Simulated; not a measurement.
# HfS2 (P-3m1): a series of runs

One crystal, HfS2, is run at these levels: r2SCAN+U, exchange-only PBE; tasks: band structure, single point, equation of state.

All numbers are computed with an electronic-structure code; they aren't measurements. Logs are shortened: lines on timing, memory, paths and dates and some standing lists are left out, and cuts for length are marked.

**What was measured.**

From “Stress-Tuned Optical Transitions in Layered 1T-MX2 (M= Hf, Zr, Sn; X= S, Se) Crystals”, 2022, arxiv:2210.12074, for a bulk crystal of HfS2: band gap 1.96 eV (indirect).

The results are compared with them further down.

## 1. The crystal as given

Symmetry: P-3m1, No. 164, trigonal system. Conventional cell: a = 3.640 Å, b = 3.640 Å, c = 6.056 Å, α = 90.00°, β = 90.00°, γ = 120.00°. Around Hf (site symmetry -3m) lie 6 S at 2.54 Å. Around S (site symmetry 3m) lie 3 Hf at 2.54 Å.

The cell is a database's computed one.

## 2. Band structure, r2SCAN+U

File input.yaml:

```yaml
crystal:
  lattice:
    - [3.63966418, 0.0, 0.0]
    - [-1.81983209, 3.1520416411, 0.0]
    - [0.0, 0.0, 6.05556247]
  atoms:
    - { symbol: Hf, position: [0.0, 0.0, 0.0] }
    - { symbol: S, position: [0.3333333333, 0.6666666667, 0.23604795] }
    - { symbol: S, position: [0.6666666667, 0.3333333333, 0.76395205] }
hamiltonian:
  xc: r2scan
  pseudopotentials: { kind: paw }
  hubbard: { sites: [{ species: Hf, l: d, u_eff: 3.0 }] }
kpoints:
  mp_grid: { grid: [8, 8, 5] }
  band_path:
    path:
      - [[0.0, 0.0, 0.0], [0.5, 0.0, 0.0], [0.3333333333, 0.3333333333, 0.0], [0.0, 0.0, 0.0], [0.0, 0.0, 0.5], [0.5, 0.0, 0.5], [0.3333333333, 0.3333333333, 0.5], [0.0, 0.0, 0.5]]
      - [[0.5, 0.0, 0.5], [0.5, 0.0, 0.0]]
      - [[0.3333333333, 0.3333333333, 0.0], [0.3333333333, 0.3333333333, 0.5]]
    npoints: 14
scf:
  occupations: { method: fermi_dirac, width: 0.05 }
  n_extra_bands: 7
output:
  forces: true
  stress: true
  eigenvalues: true
  fatbands: true
```

Potentials or basis: built-in PAW.

The run is started by

```console
> dft run input.yaml --threads 2 --pin off --max-ram 5120MiB --backend cpu --events-out ev --progress --plain --runs-dir out
```

Log:

```text
Warning: RAYON_NUM_THREADS=2 ignored (pool sized by the plan → 2); use --threads N
Hf: projections on atomic orbitals take those of the free atom [Kr 4d10] 4f14 5s2 5p6 5d2 6s2, of charge +0.00 (hamiltonian.pseudopotentials.projection_atoms); the dataset's partial waves leave at most 4.9e-5 of an orbital's norm unspanned inside its sphere
S: projections on atomic orbitals take those of the free atom [Ne] 3s2 3p4, of charge +0.00 (hamiltonian.pseudopotentials.projection_atoms); the dataset's partial waves leave at most 1.6e-7 of an orbital's norm unspanned inside its sphere
scf.n_extra_bands = 7 over 19 filled bands (N_el = 38.0): the run solves 26 bands
Engine: dft, aarch64-unknown-linux-gnu
Pseudopotentials: kind: paw
Pseudopotential: Hf, paw, valence charge 26, recommended cutoff 500 eV (meta_gga), Hf.paw
Pseudopotential: S, paw, valence charge 6, recommended cutoff 500 eV (meta_gga), S.paw
Functional definition: r2SCAN
  parameter k0 = 0.174
  parameter k1 = 0.065
  parameter a1 = 4.9479
  exchange = r2scan_x(k0 = k0, k1 = k1, a1 = a1)
  correlation = r2scan_c
Crystal: 3 atoms, lattice volume = 69.472 Å³
Basis set: ecut = 500 eV, 1763 PW (Γ), exchange–correlation on 108×108×180 points (64 copies of the dense FFT grid, shifted against one another)
Bands: 26, of which v1, the nominal top of the filled ones, is band 19 counted from 1 (18 counted from 0)
Symmetry: 12 space group operations
Space group: P-3m1 (ITA 164), of the structure as read, at distance tolerance 4.1e-5 Å
k-points: 40 of 320
Non-local potential: Hf, projectors of the file, l = 0: 3, l = 1: 2, l = 2: 2, l = 3: 3
Non-local potential: S, projectors of the file, l = 0: 2, l = 1: 2, l = 2: 2
PAW form: soft (Blöchl's): semilocal exchange-correlation on the pseudo side does not see the compensation charge
PAW frozen core: Hf, regenerated for the run's functional (the file was generated under x = pbe(κ = 0.804, μ = 0.2195149727645171), c = pbe(β = 0.06672455060314922))
PAW frozen core: S, regenerated for the run's functional (the file was generated under x = pbe(κ = 0.804, μ = 0.2195149727645171), c = pbe(β = 0.06672455060314922))
PAW one-centre angular grid: Hf, 974 points (default); XC on 160 Gauss nodes
PAW one-centre angular grid: S, 302 points (default); XC on 160 Gauss nodes
Initial density: superposition of atomic densities (chi_scale 0.1, normalization cell, long waves of neutral atoms under a Hubbard term (reshape's long-wave potential 0.09 eV rms, cloud 2.80 Å wide))
Initial wavefunctions: pseudopotential atomic-orbital guess
Functional: x = r2scan, c = r2scan; τ floored in thin density (d = 2e-4 eV/Å³)
SCF iter   1: F=—  HF=-17547.791068 eV  |F-HF|=—  |Δ(HF+E_count)|=         —  Δρ=5.03e-2  dr2=3.46e0  dr2_τ=9.50e-2  ethr=3.10e-3  ⟨swp⟩=6.1  Hψ=4876  notcnv=0  defer=2
preconditioner: auto → Resta (q_TF=auto, 2.467 Å⁻¹)  ε∞=3.7  [insulator: Δε(μ)=1.421 eV  Ē_g=14.951 eV  σ=0.050 eV  W_gap=1.00  n_scr=22 (ndim 8)  ℏωp=24.4 eV  f_vac=0.062  D(μ)=0.00/eV (n_scr^D=0)  ε∞_Penn≈3.7]
SCF iter   2: F=—  HF=-17547.387076 eV  |F-HF|=—  |Δ(HF+E_count)|=   4.04e-1  Δρ=2.45e-2  dr2=4.47e-1  dr2_τ=2.90e-2  ethr=3.10e-3  ⟨swp⟩=3.0  Hψ=2230  notcnv=0  defer=73
SCF iter   3: F=—  HF=-17547.401428 eV  |F-HF|=—  |Δ(HF+E_count)|=   1.44e-2  Δρ=1.13e-2  dr2=7.45e-2  dr2_τ=8.57e-3  ethr=1.18e-3  ⟨swp⟩=2.0  Hψ=1774  notcnv=0  defer=73
SCF iter   4: F=—  HF=-17547.408356 eV  |F-HF|=—  |Δ(HF+E_count)|=   6.93e-3  Δρ=4.77e-3  dr2=1.07e-2  dr2_τ=1.14e-3  ethr=1.96e-4  ⟨swp⟩=2.4  Hψ=1951  notcnv=0  defer=73
SCF iter   5: F=—  HF=-17547.412339 eV  |F-HF|=—  |Δ(HF+E_count)|=   3.98e-3  Δρ=1.30e-3  dr2=1.02e-3  dr2_τ=7.93e-5  ethr=2.83e-5  ⟨swp⟩=2.8  Hψ=1929  notcnv=0  defer=73
SCF iter   6: F=—  HF=-17547.412745 eV  |F-HF|=—  |Δ(HF+E_count)|=   4.06e-4  Δρ=2.78e-4  dr2=4.91e-5  dr2_τ=2.77e-6  ethr=2.69e-6  ⟨swp⟩=2.0  Hψ=1553  notcnv=0  defer=73
SCF iter   7: F=—  HF=-17547.412798 eV  |F-HF|=—  |Δ(HF+E_count)|=   5.27e-5  Δρ=4.93e-5  dr2=2.10e-6  dr2_τ=6.47e-8  ethr=1.29e-7  ⟨swp⟩=2.0  Hψ=1800  notcnv=0  defer=73
SCF iter   8: F=—  HF=-17547.412800 eV  |F-HF|=—  |Δ(HF+E_count)|=   1.98e-6  Δρ=1.03e-5  dr2=8.19e-8  dr2_τ=1.30e-8  ethr=2.63e-10  ⟨swp⟩=10.1  Hψ=5683  notcnv=0
SCF iter   9: F=-17547.412800 eV  HF=-17547.412800 eV  |F-HF|=1.53e-9  |Δ(HF+E_count)|=   4.36e-8  Δρ=2.87e-6  dr2=8.89e-9  dr2_τ=1.30e-9  ethr=2.15e-10  ⟨swp⟩=4.5  Hψ=3699  notcnv=0
SCF 1 converged in 9 iterations: F = -17547.412800 eV  dr2 = 8.89e-9
NSCF: frozen V_eff on 129 k-points
SCF converged after 9 iterations
Free energy (F): -17547.412800 eV
Harris-Foulkes:  -17547.412800 eV  (|F-HF|=1.53e-9)
Internal energy: -17547.412800 eV  (E = F + TS)
E sigma→0 (E₀):  -17547.412800 eV
Fermi energy:    9.314561 eV
--- Per-component energies (eV) ---
  E_band       = -261.549108
  E_kinetic    = 634.605834
  E_local      = -8458.540074  (includes V_loc(G=0)·N_el)
  E_nonlocal   = -1191.298044
  E_hartree    = 3899.097453
  E_xc         = -467.534334
  E_vxc        = -482.678786  (∫ρ·V_xc dr)
  E_hubbard    = 2.600991  (on-site DFT+U / exact-exchange correction)
  E_vhub       = 1.568455  (the Hubbard potential's part of the band-sum identity)
  E_paw        = -8170.142182  (= ΣΔE_a)
  E_vpaw       = 1413.522261  (= ΣTr[D̂ρ^β])
  E_aug_tail   = 0.000001  (compensation charges beyond the density's cutoff)
  E_vtau       = 23.074967  (kinetic-family band-sum trace: ∫τ·v_τ [+ j·A + Jᵃ·Aᵃ] dr)
  E_ewald      = -3796.304433
  E_core_change = 0.101988  (= ΣΔE_core)
  E_smearing   = -0.000000  (= −TS)
  E_closure    = 0.000000  (closes the sum)
  Σ components = -17547.412800   (vs F -17547.412800, Δ=0.00e0)
--- Forces (eV/Å), atoms counted from 1 ---
  atom   1  Hf     0.00000000     0.00000000     0.00000000
  atom   2  S      0.00000000    -0.00000000     0.26248063
  atom   3  S     -0.00000000     0.00000000    -0.26248063
  max |Σ_I F_I| component: 9.25e-18 eV/Å
--- Stress (GPa, compression-positive) ---
        4.451111      -0.000000       0.000000
        0.000000       4.451111       0.000000
        0.000000       0.000000       2.087967
  P = ⅓ Tr σ = 3.6634 GPa (36.634 kbar)
--- Band table (eV; the first three rows and the last of 40) ---
  k-point 0: bands = ["-55.9367", "-23.9177", "-23.8079", "-23.8079", "-5.3127", "-4.5083", "-4.3580", "-4.3418", "-4.3418", "-4.3325", "-4.3325", "-4.3162", "-3.3949", "3.8574", "5.4677", "5.4677", "8.2183", "8.2183", "8.2316", "11.2352", "11.2352", "11.7953", "14.2574", "14.2574", "14.5121", "14.6554"]
  k-point 1: bands = ["-55.9361", "-23.9177", "-23.8079", "-23.8079", "-5.2615", "-4.5175", "-4.3580", "-4.3418", "-4.3418", "-4.3325", "-4.3325", "-4.3162", "-3.4757", "4.1124", "5.4766", "5.4766", "7.7225", "8.1876", "8.1876", "11.2260", "11.2260", "11.9455", "14.3587", "14.3587", "14.6850", "15.0692"]
  k-point 2: bands = ["-55.9349", "-23.9178", "-23.8079", "-23.8079", "-5.1638", "-4.5401", "-4.3580", "-4.3418", "-4.3418", "-4.3325", "-4.3325", "-4.3162", "-3.6126", "4.6723", "5.4914", "5.4914", "6.8456", "8.1384", "8.1384", "11.2109", "11.2109", "12.0874", "14.5344", "14.5344", "14.9136", "16.1172"]
  k-point 39: bands = ["-55.9307", "-23.9597", "-23.9077", "-23.8754", "-4.4310", "-4.3920", "-4.3480", "-4.3418", "-4.3417", "-4.3377", "-4.3244", "-3.6669", "-3.4789", "4.1120", "4.7295", "5.2062", "6.0222", "6.4067", "6.7378", "11.6958", "12.6708", "12.8835", "14.2794", "15.2243", "16.4881", "17.1338"]
Occupation matrices written to <dir>
```

Run time: 14 s. Hardware: 2 threads of Arm Neoverse V2, shared host; peak memory 0.56 GiB.

What came out:

```
Free energy             : -17547.4128 eV
Pressure                : 3.7 GPa
Largest force           : 0.262 eV/Å
Band gap on the k mesh  : 2.04 eV, indirect (least direct gap 2.77 eV)
Band gap along the path : 2.02 eV, indirect (least direct gap 2.83 eV)
```

Forces on the atoms (eV/Å):
```
Hf   0.000  0.000  0.000
S    0.000  0.000  0.262
S    0.000  0.000 -0.262
```

Stress tensor (GPa, compression positive):
```
4.45 0.00 0.00
0.00 4.45 0.00
0.00 0.00 2.09
```

Levels at the corners of the path, in eV from the valence-band top:
```
point  band 17  band 18  band 19  band 20  band 21  band 22
    Γ    -0.09    -0.09    -0.07     2.93     2.93     3.49
    M    -2.29    -1.83    -1.37     2.15     4.91     4.94
    K    -2.05    -2.05    -1.76     3.58     4.54     4.54
    Γ    -0.09    -0.09    -0.07     2.93     2.93     3.49
    A    -1.64    -0.17    -0.17     2.90     2.90     3.80
    L    -2.25    -1.19    -0.97     2.02     4.90     4.98
    H    -2.15    -1.81    -1.81     3.76     4.28     4.28
    A    -1.64    -0.17    -0.17     2.90     2.90     3.80
    L    -2.25    -1.19    -0.97     2.02     4.90     4.98
    M    -2.29    -1.83    -1.37     2.15     4.91     4.94
    K    -2.05    -2.05    -1.76     3.58     4.54     4.54
    H    -2.15    -1.81    -1.81     3.76     4.28     4.28
```

Eigenvalues of the final occupation matrices:
```csv
site,spin,trace,eigenvalues
site 1,1,1.21,0.15 0.16 0.16 0.37 0.37
```

Caveat: spin-orbit coupling is left out, which moves the levels of the heavy elements; the PAW data sets come from PBE, with cores solved anew for the run's functional, which leaves a small shift of forces and pressure.

(Continued in part 2 of 2.)
